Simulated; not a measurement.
Cu₂Sb from LDA upwards

The starting cell is an entry of the Crystallography Open Database (1985):

```
Cu Sb
1.0
     4.00060    0.00000    0.00000
     0.00000    4.00060    0.00000
     0.00000    0.00000    6.10430
Cu Sb
4 2
Direct
  0.00000 0.00000 0.00000
  0.50000 0.50000 0.00000
  0.50000 0.00000 0.27000
  0.00000 0.50000 0.73000
  0.50000 0.00000 0.70000
  0.00000 0.50000 0.30000
```

Atoms and cell were relaxed at zero pressure with plane-wave PAW DFT (one set of PAW datasets, made under PBE, for all functionals; 420 eV, r2SCAN 500 eV; 8×8×5 Γ-centred mesh, fermi-dirac occupations of width 0.100 eV; no spin polarisation, no spin-orbit coupling, no dispersion correction), keeping the symmetry (P4/nmm, No. 129).

How do the functionals compare with each other and with the entry?

The relaxed conventional cells:

```tsv
functional	a (Å)	c (Å)	volume (Å³/atom)	formation energy (eV/atom)
LDA	3.927	5.947	15.29	0.019
PBEsol	3.964	6.027	15.79	0.007
PBE	4.040	6.130	16.68	0.024
r2SCAN	4.012	6.034	16.19	0.031
the entry	4.001	6.104	16.28	–
```

LDA gives the smallest volume and PBE the largest, 9.1 % more, the usual order, since LDA overbinds and PBE's gradient terms loosen the lattice. Against the entry's volume: LDA -6.1 %, PBEsol -3.1 %, PBE +2.4 %, r2SCAN -0.6 %; r2SCAN comes nearest. The formation energies span 0.02 eV an atom, lowest under PBEsol.

Caveats: each relaxation keeps the start's symmetry, so a distorted cell may lie lower; computed cells are at 0 K with fixed nuclei, while the entry holds thermal expansion, often some tenths of a per cent in volume and more in soft crystals; formation energies are at zero smearing against the elements' usual phases under the same functional, gases as free molecules, uncorrected.

Run times: 5 timed runs behind this (inputs of 6 atoms) took 62 s to 1.9 min of wall time each (median 64 s), on 2 threads of Arm Neoverse V1. Launch command: `dft run input.yaml --threads 2 --pin off --max-ram 5632MiB --backend cpu --events-out ev --progress --plain --runs-dir out`. The hosts were shared, so the times are rough. The program was a development build.
